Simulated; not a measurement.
Crystal: YbSe.

```
Yb Se
1.0
     0.00000    2.93350    2.93350
     2.93350    0.00000    2.93350
     2.93350    2.93350    0.00000
Yb Se
1 1
Direct
  0.00000 0.00000 0.00000
  0.50000 0.50000 0.50000
```

Base run:

* Program: an electronic-structure code
* Functional: r2SCAN
* Potentials or basis: built-in PAW
* Cutoff: 500 eV (not typed: the program's choice for these potentials)
* k mesh: 8 × 8 × 8
* Occupations: fermi-dirac, width 0.05 eV
* Spin: collinear spin, ferromagnetic start
* Starting moments: [1.0, 0.0] μB
* Hubbard terms: Yb f U = 6 eV

Its results: band gap on the k mesh 1.18 eV, indirect (least direct gap 1.61 eV); pressure 1.6 GPa; net moment 0.00 μB per cell.

Task: The run is repeated on the same cell with these changes: hubbard terms from Yb f U = 6 eV to Yb f U = 5 eV. What comes out?

Result: Band gap on the k mesh 0.91 eV, indirect (least direct gap 1.24 eV); pressure 1.3 GPa; net moment 0.00 μB per cell.

Caveats: the magnetic or orbital state may not be the lowest; spin-orbit coupling is left out, which moves the levels of the heavy elements; the PAW data sets come from PBE, with cores solved anew for the run's functional, which leaves a small shift of forces and pressure; the density of states is complete only up to the lowest level of the last band computed; the starting moments weren't kept.

A k mesh can miss the band edges.

Time and hardware: of two timed runs behind this (inputs of 2 atoms), the shorter took 9.8 s of wall time and the longer 11 s, on 2 threads of Intel Xeon 6975P-C (Granite Rapids). Launch command: `dft run input.yaml --threads 2 --pin off --max-ram 5632MiB --backend cpu --events-out ev --progress --plain --runs-dir out`. The hosts were shared, and the program was a development build.
